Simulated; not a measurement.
Input of a run:

Contents of input.yaml:

```yaml
crystal:
  lattice:
    - [2.7283738311, 0.0, 0.0]
    - [-1.3641869156, 2.3628410488, 0.0]
    - [0.0, 0.0, 8.269485]
  atoms:
    - { symbol: Ge, position: [0.0, 0.0, 0.0] }
    - { symbol: Cu, position: [0.6666666667, 0.3333333333, 0.257692] }
    - { symbol: Cu, position: [0.6666666667, 0.3333333333, 0.742308] }
    - { symbol: Cu, position: [0.0, 0.0, 0.5] }
hamiltonian:
  xc: pbesol
  pseudopotentials: { kind: paw }
kpoints:
  mp_grid: { grid: [10, 10, 4] }
scf:
  occupations: { method: fermi_dirac, width: 0.05 }
phonons:
  method: dfpt
```

Potentials or basis: built-in PAW.

Command:

```bash
$ dft run input.yaml --threads 2 --pin off --max-ram 5632MiB --backend cpu --events-out ev --progress --plain --runs-dir out
```

(1) What does it give for the highest phonon frequency at Γ?

(2) Estimate the band gap on the k mesh.

## Answers

(1) 215 cm⁻¹.

(2) none (metal or under the smearing width).

A run of the PBEsol phonon calculation behind this took 2.2 min on 2 threads of Arm Neoverse V1, with a peak memory of 1.1 GiB. The host was shared, so the time is rough. The program was a development build.
